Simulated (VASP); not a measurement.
Crystal: SbAs.

```xyz
2
Lattice="2.0128 1.1621 3.6123 -2.0128 1.1621 3.6123 0.0000 -2.3241 3.6123" Properties=species:S:1:pos:R:3 pbc="T T T"
Sb    0.0000    0.0000    5.4185
As    0.0000    0.0000    0.0000
```

Measurements of this composition are mostly on another form, of space group No. 160.

| Quantity | Value |
| --- | --- |
| Program | VASP 6.6.1 |
| Task | single point |
| Functional | PBE |
| Potentials or basis | VASP PAW PBE potentials, release 64 (Sb, As) |
| Cutoff | 520 eV |
| k mesh | 8 × 8 × 8 |
| Occupations | fermi-dirac, width 0.05 eV |
| Spin | no spin polarisation |

On this cell: pressure -1.3 GPa; largest force under 0.003 eV/Å; band gap on the k mesh none (metal or under the smearing width).

The same run follows on a disturbed copy (atoms moved at random, drawn with an rms of 0.05 Å):

```xyz
2
Lattice="2.0128 1.1621 3.6123 -2.0128 1.1621 3.6123 0.0000 -2.3241 3.6123" Properties=species:S:1:pos:R:3 pbc="T T T"
Sb   -0.0176   -0.0247    5.3913
As   -0.0361   -0.0090    0.0189
```

Q: What changes?

A: The energy (extrapolated to zero smearing) moves by -3.5 meV/atom; pressure -1.1 GPa; largest force 0.268 eV/Å; band gap on the k mesh none (metal or under the smearing width).

Forces in eV/Å, atoms in the order of the input:
```
Sb   0.043 -0.037 -0.262
As  -0.043  0.037  0.262
```

Stress tensor (GPa, compression positive):
```
 0.10 -0.03 -0.06
-0.03  0.08  0.05
-0.06  0.05 -3.62
```

The energy falls, though the first cell shows no forces: that form is unstable against this distortion, unless noise or another electronic state is at work.

Run times: of two timed runs behind this (PBE single point; inputs of 2 atoms), the shorter needed 15 s of wall time and the longer 62 s, on one MPI rank of Intel Xeon 6975P-C (Granite Rapids). Launch command: `mpirun -np 1 vasp_std > vasp.out`. The hosts were shared with other jobs, which can slow a run.
